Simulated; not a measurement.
Runs of the program on PtS. Symmetry: P4_2/mmc, No. 131, tetragonal system. The conventional cell has a = 3.494 Å, b = 3.494 Å, c = 6.116 Å, α = 90.00°, β = 90.00°, γ = 90.00°. Pt (site symmetry mmm) is surrounded by 4 S at 2.32 Å. S (site symmetry -4m2) has 4 Pt at 2.32 Å as nearest neighbours. The cell comes from a database or a generator and needn't be the stable form of this composition.

```csv
level,gap on the mesh (eV),pressure (GPa),relaxed volume (Å³/atom)
PBE+D3(BJ)-ATM,0.48,0.0,18.54
PBE+D3(BJ),(b),0.0,(c)
PBE+D4,(a),0.0,18.46
PBE,0.42,0.0,19.06
```

Alike in all rows: task relaxation of cell and atoms; potentials or basis built-in PAW; no spin polarisation; cell relaxed; k mesh 8 × 8 × 5; cutoff (eV) 420; smearing fermi-dirac 0.05 eV.

**Question.** Fill in the values left out.

**Answer.** (a) 0.49; (b) 0.50; (c) 18.44.

Caveats: odd divisions of the mesh miss points on the zone boundary, where band edges often lie, so the gap on the mesh can be too wide; the plane-wave basis is chosen anew once the cell has moved, so the energies of steps on either side of that aren't comparable; spin-orbit coupling is left out, which moves the levels of the heavy elements.

A k mesh can miss the band edges, and the runs leave out spin-orbit coupling on Pt.

Timing: 4 timed runs behind this (inputs of 4 atoms) needed 9.3 to 9.8 s of wall time each, on 2 threads of Intel Xeon Platinum 8259CL (Skylake/Cascade Lake). For example: PBE+D3(BJ) cell relaxation, 9.3 s; PBE cell relaxation, 9.5 s; PBE+D4 cell relaxation, 9.8 s. Each time covers all that its run computed. The hosts were shared, and the program was a development build.
